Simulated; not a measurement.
## Structures of ZrS$_{2}$: which is lowest?

Plane-wave DFT with scalar-relativistic PAW potentials, cutoff 500 eV, Γ-centred meshes chosen by cell and gap, Gaussian smearing with energies taken to zero width. Every cell was relaxed (cell and atoms) in a run of its own, within the symmetry of its start. Functional: r2SCAN.

Relaxed structures (starts from databases or built by putting these elements on another compound's sites):
A. P4_2/mnm, 6 atoms in the computed cell, a = 6.114 Å, c = 3.738 Å; sites (symmetry × multiplicity) Zr m.mm × 2, S m.2m × 4; start: built
B. I4_1/amd, 6 atoms in the computed cell, a = 5.081 Å, c = 11.206 Å; sites (symmetry × multiplicity) Zr -4m2 × 4, S 2mm. × 8; start: built
C. P4_2/nmc, 6 atoms in the computed cell, a = 4.410 Å, c = 6.420 Å; sites (symmetry × multiplicity) Zr -4m2 × 2, S 2mm. × 4; start: built
D. Fm-3m, 3 atoms in the computed cell, a = 6.255 Å; sites (symmetry × multiplicity) Zr m-3m × 4, S -43m × 8; start: built
E. P-3m1, 3 atoms in the computed cell, a = 3.691 Å, c = 6.096 Å; sites (symmetry × multiplicity) Zr -3m. × 1, S 3m. × 2; start: database

Problem. Rank them by energy. Could pressure change the order?

Solution.
| structure | group | E − E(lowest) (meV/atom) | V (Å³/atom) | gap on mesh (eV) |
| --- | --- | --- | --- | --- |
| E | P-3m1 | 0.0 | 23.98 | 1.37 |
| B | I4_1/amd | 98 | 24.11 | 0.66 |
| A | P4_2/mnm | 103 | 23.29 | 0.72 |
| C | P4_2/nmc | 227 | 20.81 | 1.14 |
| D | Fm-3m | 293 | 20.40 | 0.13 |

E is lowest, 98 meV/atom under B. C is denser by 3.17 Å³/atom, so pressure favours it: ΔE/ΔV, with ΔE in eV and 1 eV/Å³ = 160.2 GPa, gives about 11 GPa for equal enthalpy if both cells were rigid, a rough figure since the two compress differently. Without a dispersion term the weakly bound lowest cell is too large, so ΔV and this pressure are artefacts in part: a slight pressure closes the gap between layers first. Other structures may lie lower than all of these, and vibrations aren't counted.

Timing: 5 timed runs behind this (r2SCAN cell relaxation; inputs of 3 to 6 atoms) needed 10 s to 2.5 min of wall time each (median 40 s), on one thread of various AMD EPYC, Arm Neoverse and Intel Xeon processors. Launch command: `dft run input.yaml --threads 1 --pin off --max-ram 2560MiB --backend cpu --events-out ev --progress --plain --runs-dir out`. The hosts were shared, so the times are rough. The program was a development build.
